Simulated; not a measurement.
# Ba3PbO under changes of volume

One of the cells (32.536 Å³/atom); the others are scaled copies at fixed shape and fractional positions:

```
Pb Ba O
1.0
     5.45900    0.00000    0.00000
     0.00000    5.45900    0.00000
     0.00000    0.00000    5.45900
Pb Ba O
1 3 1
Direct
  0.00000 0.00000 0.00000
  0.50000 0.50000 0.00000
  0.50000 0.00000 0.50000
  0.00000 0.50000 0.50000
  0.50000 0.50000 0.50000
```

- Program: an electronic-structure code
- Functional: PBE
- Potentials or basis: built-in PAW
- Cutoff: 420 eV (not typed: the program's choice for these potentials)
- k mesh: 5 × 5 × 5
- Occupations: fermi-dirac, width 0.05 eV
- Spin: no spin polarisation

```tsv
volume (Å³/atom)	energy over the lowest point (meV/atom)	pressure (GPa)
30.584	34.19	4.0
31.235	20.06	3.0
31.886	9.96	2.0
32.536	3.50	1.2
33.187	0.27	0.4
33.838	0.00	-0.3
34.489	?	?
```

**Question.** What does the run at 34.489 Å³/atom give?

**Answer.** Energy over the lowest point 2.36 meV/atom; pressure -0.9 GPa.

Worked out: A Birch-Murnaghan fit of order 3 (a polynomial in V^(-2/3)) to the other rows has its minimum at 33.57 Å³/atom with B0 = V·E''(V) = 35 GPa and B' = 4.4. It gives 2.37 meV/atom at 34.489 Å³/atom, against the run's 2.36, and -dE/dV = -0.9 GPa, against -0.9.

Energies are extrapolated to zero smearing.

Time and hardware: 7 timed runs behind this (PBE single point; inputs of 5 atoms) took 1.8 to 3.9 s of wall time each (median 3.1 s), on 2 threads of Arm Neoverse V1. Launch command: `dft run input.yaml --threads 2 --pin off --max-ram 5120MiB --backend cpu --events-out ev --progress --plain --runs-dir out`. The hosts were shared, and the program was a development build.
